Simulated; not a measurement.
# SiOs: course of a relaxation

Theory: DFT PBE, scalar-relativistic, plane waves, PAW. Run with 420 eV cutoff, 14×14×14 k-mesh, Gaussian smearing of 0.10 eV, no spin polarisation.

What was changed in TiOs: Ti → Si on all its sites, cell and atoms relaxed.

Spin–orbit coupling is left out, which can shift energies with elements as heavy as these.

Input:

```yaml
crystal:
  lattice:
    - [2.9548160822, 0.0, 0.0]
    - [0.0, 2.9548160822, 0.0]
    - [0.0, 0.0, 2.9548160822]
  atoms:
    - { symbol: Si, position: [0.5, 0.5, 0.5] }
    - { symbol: Os, position: [0.0, 0.0, 0.0] }
basis:
  ecutwfc: 420
kpoints:
  mp_grid: { grid: [14, 14, 14] }
hamiltonian:
  xc: pbe
scf:
  occupations: { method: gaussian, width: 0.1 }
output:
  forces: true
  stress: true
  eigenvalues: true
relax:
  adjacent_minimum: "off"
  f_tol: 0.01
  max_steps: 60
  cell: { stress_tol: 0.1 }
```

F is the free energy. Steps run on the plane waves of an earlier cell, but the last one, and at times one on the way, on a freshly chosen basis, so a repeated geometry can differ a little in energy.

Steps:

```csv
step,F − F(1) (eV),largest force component (eV/Å),V (Å³/atom),P (GPa)
1,0.0000,0.000,12.899,1.10
2,-0.0002,0.000,12.971,-0.49
3,-0.0003,0.000,12.949,0.00
4,-0.0003,0.000,12.949,0.00
```

Relaxed structure:

```yaml
crystal:
  lattice:
    - [2.95859, 0.00000, 0.00000]
    - [0.00000, 2.95859, 0.00000]
    - [0.00000, 0.00000, 2.95859]
  atoms:
    - { symbol: Si, position: [0.50000, 0.50000, 0.50000] }
    - { symbol: Os, position: [0.00000, 0.00000, 0.00000] }
```

The structure is cubic, space group Pm-3m (No. 221). The conventional cell has a = 2.959 Å, b = 2.959 Å, c = 2.959 Å, α = 90.00°, β = 90.00°, γ = 90.00°. Around Si (site symmetry m-3m) lie 8 Os at 2.56 Å. Around Os (site symmetry m-3m) lie 8 Si at 2.56 Å.

The run converged. The run took about 12 core-seconds.